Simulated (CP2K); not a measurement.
## TiMo under changes of volume

One of the cells (15.989 Å³/atom); the others are scaled copies at fixed shape and fractional positions:

```
CELL_PARAMETERS angstrom
2.84799 0.00000 0.00000
-1.06465 2.64151 0.00000
0.00000 0.00000 4.25072
ATOMIC_POSITIONS crystal
Mo 0.00000 0.00000 0.00000
Ti 0.50000 0.50000 0.50000
```

The cell comes from a database or a generator and needn't be the stable form of this composition.

| Property | Result |
| --- | --- |
| Program | CP2K 2026.2 |
| Functional | PBE |
| Potentials or basis | POTENTIAL_UZH Mo GTH-PBE-q14, Ti GTH-PBE-q12; TZVP-MOLOPT-PBE-GTH basis |
| Density cutoff | 6123 eV |
| k mesh | 10 × 10 × 6 |
| Occupations | fermi-dirac, width 0.05 eV |
| Spin | no spin polarisation |

```csv
volume (Å³/atom),energy over the lowest point (meV/atom),pressure (GPa)
15.030,?,?
15.350,16.40,8.3
15.669,4.25,4.2
15.989,0.00,0.5
16.309,2.61,-2.9
16.629,11.59,-5.9
16.948,26.36,-8.7
```

Q: What does the run at 15.030 Å³/atom give?

A: Energy over the lowest point 37.12 meV/atom; pressure 12.8 GPa.

Worked out: A Birch-Murnaghan fit of order 3 (a polynomial in V^(-2/3)) to the other rows has its minimum at 16.02 Å³/atom with B0 = V·E''(V) = 174 GPa and B' = 4.0 at fixed shape and positions, which overstates the stiffness. It gives 37.08 meV/atom at 15.030 Å³/atom, against the run's 37.12, and -dE/dV = 12.7 GPa, against 12.8.

Energies are extrapolated to zero smearing.

Caveats: the basis of atomic orbitals isn't converged, which shifts pressures, moduli and gaps.

Time and hardware: 7 timed runs behind this (PBE single point; inputs of 2 atoms) took 1.8 to 2.4 min of wall time each (median 2.3 min), on one thread of Arm Neoverse V2. Launch command: `OMP_NUM_THREADS=1 cp2k.psmp -i timo_eos.inp -o timo_eos.out`. The hosts were shared with other jobs, which can slow a run.
